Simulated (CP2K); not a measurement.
Runs of CP2K 2026.2 on GeAs. It takes space group I4mm (No. 107, tetragonal). The conventional cell has a = 3.733 Å, b = 3.733 Å, c = 6.058 Å, α = 90.00°, β = 90.00°, γ = 90.00°. As (site symmetry 4mm) has 5 Ge at 2.53 to 2.69 Å as nearest neighbours. Ge (site symmetry 4mm) is surrounded by 5 As at 2.53 to 2.69 Å. Measurements of this composition are mostly on another form, of space group No. 12.

```tsv
task	level	cell	smearing	NGRIDS	gap on the mesh (eV)	pressure (GPa)	largest force (eV/Å)
single point	PBE	as given	fermi-dirac 0.05 eV	4	none	0.5	-
single point	RPBE	as given	gaussian 0.02 eV	4	none	(a)	0.02
single point	PBE	atoms moved at random, drawn with an rms of 0.05 Å	fermi-dirac 0.05 eV	5	none	0.5	0.21
single point	PBE	as given	gaussian 0.1 eV	4	none	0.5	-
single point	PBE	as given	gaussian 0.05 eV	5	none	0.5	-
```

Alike in all rows: potentials or basis POTENTIAL_UZH As GTH-PBE-q5, Ge GTH-PBE-q4; TZVP-MOLOPT-PBE-GTH basis; no spin polarisation; k mesh 10 × 10 × 10.

Q: Fill in the values left out.

A: (a) 1.0.

Caveats: the basis of atomic orbitals isn't converged, which shifts pressures, moduli and gaps; the potentials were made for another functional, which shifts forces and pressure (some runs).

A k mesh can miss the band edges, and the runs leave out spin-orbit coupling on As, Ge.

A gap of «none» marks a metal or a gap under the smearing width.

Wall time of the runs with 2 atoms in the input: PBE single point (4 runs), 22 to 37 s each; RPBE single point, 24 s. They ran on one thread of Arm Neoverse V1. Launch command: `OMP_NUM_THREADS=1 cp2k.psmp -i geas_scf.inp -o geas_scf.out`. The times give a sense of scale, and aren't a controlled comparison. The hosts were shared with other jobs, which can slow a run.
